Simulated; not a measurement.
**One structure, 3 elements: TiNi, TiPd, TiPt**

Plane-wave DFT with scalar-relativistic PAW potentials, cutoff 420 eV, Γ-centred meshes chosen by cell and gap, Gaussian smearing with energies taken to zero width. Every cell was relaxed (cell and atoms) in a run of its own, within the symmetry of its start. Functional: PBE.

All members share space group Pm-3m and the same sites; only the element on one set of sites changes (Ni, Pd, Pt). Members needn't be the stable form of their composition. Energies over the elements, where given, are against the elements' standard states in the same functional (H₂, N₂, O₂ and halogens uncorrected, Hg as a solid). The first member:

Space group Pm-3m (No. 221). a = 3.011 Å, b = 3.011 Å, c = 3.011 Å, α = 90.00°, β = 90.00°, γ = 90.00°
```json
{"atom": "Ti", "site": "1b", "symmetry": "m-3m", "x": "0.5000", "y": "0.5000", "z": "0.5000"}
{"atom": "Ni", "site": "1a", "symmetry": "m-3m", "x": "0.0000", "y": "0.0000", "z": "0.0000"}
```

```csv
compound,V (Å³/atom),a (Å),energy over elements (eV/atom)
TiNi,13.64,3.011,-0.360
TiPt,16.07,3.179,-0.781
```

**Question.** Predict the member with Pd.

**Answer.** V (Å³/atom) 16.01, a (Å) 3.175, energy over elements (eV/atom) -0.468. Interpolating linearly in period between Ni and Pt would give 14.86 Å³/atom (7.2 % too small), with -0.571 eV/atom over the elements. Over the whole series the volume grows at each step down the group; all are metallic on the mesh; binding against the elements strengthens. Pt is hardly larger than Pd here (16.07 against 16.01 Å³/atom), as one expects from the lanthanide contraction and relativistic shrinking of 6s.

Spin-orbit coupling is left out, which matters for the bands of heavy elements.

Run times: 7 timed runs behind this took 3.3 to 56 s of wall time each (median 5.6 s), on 1 to 4 threads of Arm Neoverse V2 or Intel Xeon 6975P-C (Granite Rapids), where recorded. Launch command of the longest: `dft run input.yaml --threads 1 --pin off --max-ram 2560MiB --backend cpu --events-out ev --progress --plain --runs-dir out`. Some hosts were shared, so the times are rough. The program was a development build.
